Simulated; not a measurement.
## Structures of WO₃: which is lowest?

Plane-wave DFT with scalar-relativistic PAW potentials, cutoff 420 eV, Γ-centred meshes chosen by cell and gap, Gaussian smearing with energies taken to zero width. Every cell was relaxed (cell and atoms) in a run of its own, within the symmetry of its start. Functional: LDA.

Relaxed structures (starts from databases or built by putting these elements on another compound's sites):
A. P2_1/c, 16 atoms in the computed cell, a = 5.241 Å, b = 5.176 Å, c = 7.641 Å, β = 91.4°; sites (symmetry × multiplicity) W 1 × 4, O 1 × 4 + 1 × 4 + 1 × 4; start: database
B. P4/nmm, 8 atoms in the computed cell, a = 5.286 Å, c = 3.880 Å; sites (symmetry × multiplicity) W 4mm × 2, O ..2/m × 4 + 4mm × 2; start: database
C. Pm-3m, 4 atoms in the computed cell, a = 3.776 Å; sites (symmetry × multiplicity) W m-3m × 1, O 4/mm.m × 3; start: database

Problem. Rank them by energy. Could pressure change the order?

Solution.
| structure | group | E − E(lowest) (meV/atom) | V (Å³/atom) | gap on mesh (eV) |
| --- | --- | --- | --- | --- |
| A | P2_1/c | 0.0 | 12.95 | 1.70 |
| B | P4/nmm | 7.4 | 13.55 | 0.54 |
| C | Pm-3m | 26.8 | 13.46 | 0.56 |

A is lowest, 7 meV/atom under B. The lowest is also the densest of these, so pressure wouldn't bring one of the others in at first order. Other structures may lie lower than all of these, and vibrations aren't counted.

Spin-orbit coupling is left out, which matters for the bands of heavy elements.

Cost: 3 timed runs behind this (LDA cell relaxation; inputs of 4 to 16 atoms) took 19 s to 4.5 min of wall time each, on 1 to 4 threads of Arm Neoverse V2 or Intel Xeon 6975P-C (Granite Rapids). Launch command of the longest: `dft run input.yaml --threads 4 --pin off --max-ram 10240MiB --backend cpu --events-out ev --progress --plain --runs-dir out`. The hosts were shared, so the times are rough. The program was a development build.
